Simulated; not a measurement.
Wanted: the native input for a run.

- Task: relaxation of cell and atoms
- Functional: PBEsol
- Potentials or basis: built-in PAW
- Cutoff: 420 eV (not typed: the program's choice for these potentials)
- k mesh: 9 × 9 × 6
- Occupations: fermi-dirac, width 0.05 eV
- Spin: no spin polarisation
- Target pressure: 2 GPa
- Target pressure (GPa): 2

The system is P2W.

```xyz
6
Lattice="1.5824 -5.5800 0.0000 1.5824 5.5800 0.0000 0.0000 0.0000 4.9732" Properties=species:S:1:pos:R:3 pbc="T T T"
W     1.5824    4.5405    2.4866
W     1.5824   -4.5405    0.0000
P     1.5824    2.2543    1.4935
P     1.5824   -2.2543    3.9801
P     1.5824    0.7823    3.0670
P     1.5824   -0.7823    0.5804
```

These files were run (other wordings do the same):

input.yaml

```yaml
crystal:
  lattice:
    - [1.58245, -5.57995, 0.0]
    - [1.58245, 5.57995, 0.0]
    - [0.0, 0.0, 4.9732]
  atoms:
    - { symbol: W, position: [0.09314, 0.90686, 0.5] }
    - { symbol: W, position: [0.90686, 0.09314, 0.0] }
    - { symbol: P, position: [0.298, 0.702, 0.3003] }
    - { symbol: P, position: [0.702, 0.298, 0.8003] }
    - { symbol: P, position: [0.4299, 0.5701, 0.6167] }
    - { symbol: P, position: [0.5701, 0.4299, 0.1167] }
hamiltonian:
  xc: pbesol
  pseudopotentials: { kind: paw }
kpoints:
  mp_grid: { grid: [9, 9, 6] }
scf:
  occupations: { method: fermi_dirac, width: 0.05 }
output:
  forces: true
  stress: true
  eigenvalues: true
relax:
  f_tol: 0.01
  max_steps: 40
  cell: { stress_tol: 0.05, p_target: 2.0 }
```

Potentials or basis: built-in PAW.

Run with:

```bash
$ dft run input.yaml --threads 2 --pin off --max-ram 5632MiB --backend cpu --events-out ev --progress --plain --runs-dir out
```

It gave:

* Relaxed volume: 14.34 Å³/atom
* Relaxed cell: a = 5.772 Å, b = 5.772 Å, c = 4.932 Å, α = 90.00°, β = 90.00°, γ = 148.43°
* Space group after relaxing (to 0.05 Å): Cmc2_1 (No. 36)
* Energy change on relaxing (the enthalpy is what falls): -0.7 meV/atom
* Ionic steps: 6
* Pressure after relaxing: 2.0 GPa
* Largest force after relaxing: 0.007 eV/Å
* Band gap on the k mesh: none (metal or under the smearing width)

Caveat: the plane-wave basis is chosen anew once the cell has moved, so the energies of steps on either side of that aren't comparable; the PAW data sets come from PBE, with cores solved anew for the run's functional, which leaves a small shift of forces and pressure.

It took 110 s on 2 threads of Arm Neoverse V1 (shared host), peak memory 0.51 GiB.
